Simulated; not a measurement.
Wanted: the native input for a run.

* Task: single point
* Functional: PBE
* Potentials or basis: all-electron LAPW, scalar-relativistic
* Cutoff: 258 eV (chosen from the basis error)
* Basis error allowed: 0.001 eV/atom
* k mesh: 9 × 9 × 5
* Occupations: fermi-dirac, width 0.05 eV
* Spin: no spin polarisation

TiS2:

```xyz
3
Lattice="3.4120 0.0000 0.0000 -1.7060 2.9549 0.0000 0.0000 0.0000 5.6950" Properties=species:S:1:pos:R:3 pbc="T T T"
Ti    0.0654   -0.0081   -0.0013
S     1.7165    0.9829    4.2682
S     0.0343    1.9488    1.4553
```

The cell isn't the ideal one: atoms moved at random, drawn with an rms of 0.05 Å.

One way to write it, as run:

input.yaml

```yaml
crystal:
  lattice:
    - [3.412, 0.0, 0.0]
    - [-1.706, 2.9548786777, 0.0]
    - [0.0, 0.0, 5.695]
  atoms:
    - { symbol: Ti, position: [0.017796, -0.002728, -0.000224] }
    - { symbol: S, position: [0.669404, 0.332651, 0.749459] }
    - { symbol: S, position: [0.339829, 0.659527, 0.255537] }
kpoints:
  mp_grid: { grid: [9, 9, 5] }
scf:
  occupations: { method: fermi_dirac, width: 0.05 }
hamiltonian:
  xc: pbe
  pseudopotentials: { kind: all_electron, lapw: { basis_error: 0.001 } }
output:
  forces: true
  stress: true
  eigenvalues: true
  populations: true
```

Potentials or basis: all-electron LAPW, scalar-relativistic.

The run is started by

```sh
$ dft run input.yaml --threads 2 --pin off --max-ram 5120MiB --backend cpu --events-out ev --progress --plain --runs-dir out
```

It gave:

| Quantity | Value |
| --- | --- |
| Pressure | -0.5 GPa |
| Largest force | 0.452 eV/Å |
| Band gap on the k mesh | none (metal or under the smearing width) |
| Loewdin charges | Ti +0.82; S -0.33, -0.34 e |

It took 50 s on 2 threads of AMD EPYC 7R13 Processor (Zen 3), with other jobs on the host, peak memory 0.72 GiB.
